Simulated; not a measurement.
Li₂MgSiO₄ — field gradients at the nuclei

The cell is a Materials Project structure (computed, not necessarily an observed phase), taken as it stands.

```cif
data_Li2MgSiO4
_symmetry_space_group_name_H-M 'Pna2_1'
_symmetry_Int_Tables_number 33
_cell_length_a 10.8260
_cell_length_b 5.0587
_cell_length_c 6.3653
_cell_angle_alpha 90.000
_cell_angle_beta 90.000
_cell_angle_gamma 90.000
loop_
_atom_site_label
_atom_site_type_symbol
_atom_site_symmetry_multiplicity
_atom_site_Wyckoff_symbol
_atom_site_fract_x
_atom_site_fract_y
_atom_site_fract_z
Li1 Li 4 a 0.3378 0.1934 0.0031
Li5 Li 4 a 0.0747 0.2932 0.2567
Mg Mg 4 a 0.6659 0.8092 0.9962
Si Si 4 a 0.0863 0.1879 0.7523
O17 O 4 a 0.4425 0.2100 0.7477
O21 O 4 a 0.1608 0.2941 0.5402
O23 O 4 a 0.8402 0.7023 0.4596
O25 O 4 a 0.0913 0.8607 0.7549
```

One atom of each set is listed.

Method: Kohn–Sham DFT, r2SCAN, plane waves and PAW, scalar-relativistic, 500 eV cutoff, Γ-centred 2×4×3 k-points, Fermi–Dirac smearing 0.02 eV.

V_zz is the principal component of the electric field gradient with the largest magnitude, η = (V_xx − V_yy)/V_zz and C_Q = eQV_zz/h. ν_Q = 3|C_Q|/[2I(2I − 1)].

Li-7: I = 3/2, Q = -40.10 mb; ²⁵Mg: I = 5/2, Q = 199.4 mb; ¹⁷O: I = 5/2, Q = -25.58 mb. Quadrupole moments are those of Pyykkö's year-2017 table.

```tsv
site	atoms	first shell	C_Q (MHz)	η	ν_Q (MHz)
Li1	4	4 O at 1.97–2.03 Å; also 1 O at 3.05 Å	-0.050	0.64	0.025
Li5	4	4 O at 1.96–2.12 Å; also 1 O at 2.96 Å	-0.128	0.76	0.064
Mg	4	4 O at 1.94–2.00 Å; also 1 O at 3.08 Å	5.55	0.33	0.832
O17	4	1 Si at 1.64 Å, 2 Li at 1.98–2.12 Å, 1 Mg at 1.99 Å; also 1 Li at 2.96 Å	-3.17	0.15	0.476
O21	4	1 Si at 1.66 Å, 1 Mg at 1.97 Å, 2 Li at 2.03 Å; also 1 Li at 3.05 Å	-3.12	0.17	0.468
O23	4	1 Si at 1.64 Å, 1 Mg at 2.00 Å, 2 Li at 2.02–2.10 Å; also 1 Mg at 3.08 Å	-2.80	0.34	0.419
O25	4	1 Si at 1.66 Å, 1 Mg at 1.94 Å, 2 Li at 1.96–1.97 Å	-2.98	0.08	0.447
```

At O17, O21, O23 and O25 V_zz points along its shortest bond, to Si (within 5°) in each case.

Si has no stable isotope with a ground-state quadrupole moment in the table, so these sites are left out.

At this cell the principal stresses reach 5 GPa in size with r2SCAN, which can matter for small gradients. The largest force is 0.6 eV/Å, so the atoms aren't at the calculated equilibrium and relaxing them would move these values. With these PAW files V_zz is typically within 2 to 3 % of all-electron values, but misses above 10 % occur on Li.

The run took 2.3 min of wall time (2.3 min of CPU time) and 1.3 GiB at its peak, on 1 thread of Arm Neoverse V2 (aarch64; 8 cores open to the job, memory cap 2.5 GiB, no GPU), a shared host with a load of 0.8 a core.
